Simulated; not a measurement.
Runs of the program on YC2. The structure is tetragonal, space group I4/mmm (No. 139). The conventional cell has a = 3.677 Å, b = 3.677 Å, c = 6.188 Å, α = 90.00°, β = 90.00°, γ = 90.00°. Around Y (site symmetry 4/mmm) lie 10 C at 2.44 to 2.68 Å. Around C (site symmetry 4mm) lie 1 C at 1.30 Å.

```tsv
level	U	hubbard projectors	double counting	gap on the mesh (eV)	pressure (GPa)	largest force (eV/Å)
PBEsol+U	Y d U = 8 eV	ortho-atomic (the default)	fll (the default)	none	(a)	0.52
PBEsol+U	Y d U = 4 eV	ortho-atomic (the default)	fll (the default)	none	1.0	(b)
PBEsol	-	-	-	none	-3.6	0.15
PBEsol+U	Y d U = 3 eV	ortho-atomic (the default)	fll (the default)	none	-0.2	0.36
PBEsol+U	Y d U = 2 eV	ortho-atomic (the default)	fll (the default)	none	-1.4	(c)
PBEsol+U	Y d U = 1 eV	ortho-atomic (the default)	fll (the default)	none	-2.5	0.21
PBEsol+U	Y d U = 6 eV	ortho-atomic (the default)	fll (the default)	none	3.5	0.45
PBEsol+U	Y d U = 5 eV	ortho-atomic (the default)	fll (the default)	none	2.2	0.43
```

Alike in all rows: task projected density of states; potentials or basis built-in PAW; no spin polarisation; cell as given; k mesh 10 × 10 × 10; cutoff (eV) 420; smearing fermi-dirac 0.05 eV.

**Question.** Fill in the values left out.

**Answer.** (a) 6.2; (b) 0.40; (c) 0.28.

Caveats: the PAW data sets come from PBE, with cores solved anew for the run's functional, which leaves a small shift of forces and pressure; U without spin polarisation on a metal has little footing (some runs); the U is typed as a test and isn't derived for this compound (some runs).

A k mesh can miss the band edges, and the runs leave out spin-orbit coupling on Y.

A gap of «none» marks a metal or a gap under the smearing width.

Time and hardware: 8 timed runs behind this (inputs of 3 atoms) took 5.3 to 6.8 s of wall time each (median 6.7 s), on 2 threads of Arm Neoverse V2. Launch command: `dft run input.yaml --threads 2 --pin off --max-ram 5632MiB --backend cpu --events-out ev --progress --plain --runs-dir out`. The hosts were shared, and the program was a development build.
